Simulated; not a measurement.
Runs of the program on NbRh. Symmetry: P4/mmm, No. 123, tetragonal system. The conventional cell has a = 2.842 Å, b = 2.842 Å, c = 3.809 Å, α = 90.00°, β = 90.00°, γ = 90.00°. Rh (site symmetry 4/mmm) is surrounded by 8 Nb at 2.77 Å and 4 Rh at 2.84 Å. Nb (site symmetry 4/mmm) has 8 Rh at 2.77 Å and 4 Nb at 2.84 Å as nearest neighbours.

| task | level | cell | k mesh | cutoff (eV) | smearing | points for each segment of the path | gap on the mesh (eV) | pressure (GPa) | relaxed volume (Å³/atom) |
| --- | --- | --- | --- | --- | --- | --- | --- | --- | --- |
| band structure | BLYP | as given | 9 × 9 × 7 | 420 | fermi-dirac 0.05 eV | 14 | none | 17.2 | - |
| relaxation of cell and atoms | BLYP+D4 | relaxed | 9 × 9 × 7 | 420 | fermi-dirac 0.05 eV | - | none | 0.0 | (b) |
| relaxation of cell and atoms | revPBE | relaxed | 9 × 9 × 7 | 420 | fermi-dirac 0.05 eV | - | none | 0.0 | (a) |
| single point | PBE | as given | 9 × 9 × 7 | 420 | gaussian 0.028 eV | - | none | 7.2 | - |
| relaxation of cell and atoms | BLYP | relaxed | 9 × 9 × 7 | 420 | fermi-dirac 0.05 eV | - | none | 0.0 | 16.55 |
| phonons | LDA | as given | 7 × 7 × 5 | 420 | fermi-dirac 0.05 eV | - | none | - | - |
| single point | PBE | as given | 9 × 9 × 7 | 420 | gaussian 0.012 eV | - | - | 7.2 | - |
| band structure | r2SCAN | as given | 9 × 9 × 7 | 500 | fermi-dirac 0.05 eV | 14 | none | 3.6 | - |
| single point | PBE | as given | 9 × 9 × 7 | 420 | gaussian 0.027 eV | - | none | 7.2 | - |

Alike in all rows: potentials or basis built-in PAW; no spin polarisation.

Q: Fill in the values left out.

A: (a) 16.04; (b) 15.76.

Caveats: the PAW data sets come from PBE, with cores solved anew for the run's functional, which leaves a small shift of forces and pressure (some runs); the plane-wave basis is chosen anew once the cell has moved, so the energies of steps on either side of that aren't comparable (some runs); so large a pressure means that the cell lies far from this level's equilibrium, or that cutoff or potentials fall short (some runs); pairwise dispersion overbinds metals, which lowers pressure and volume (some runs).

A k mesh can miss the band edges, and the runs leave out spin-orbit coupling on Nb, Rh.

A gap of «none» marks a metal or a gap under the smearing width.

Wall time of the runs: PBE single point (3 runs, 2 atoms), 0.76 to 1 s each; BLYP band structure (2 atoms), 2.1 s; LDA phonon run, 4.9 s; r2SCAN band structure (2 atoms), 5.9 s; BLYP+D4 cell relaxation (2 atoms), 6.1 s; revPBE cell relaxation (2 atoms), 6.5 s; BLYP cell relaxation (2 atoms), 7.3 s. They ran on 2 threads of Arm Neoverse V1 or Arm Neoverse V2. Launch command: `dft run input.yaml --threads 2 --pin off --max-ram 5632MiB --backend cpu --events-out ev --progress --plain --runs-dir out`. Each time covers all that its run computed. The hosts were shared, so the times are rough. The program was a development build.
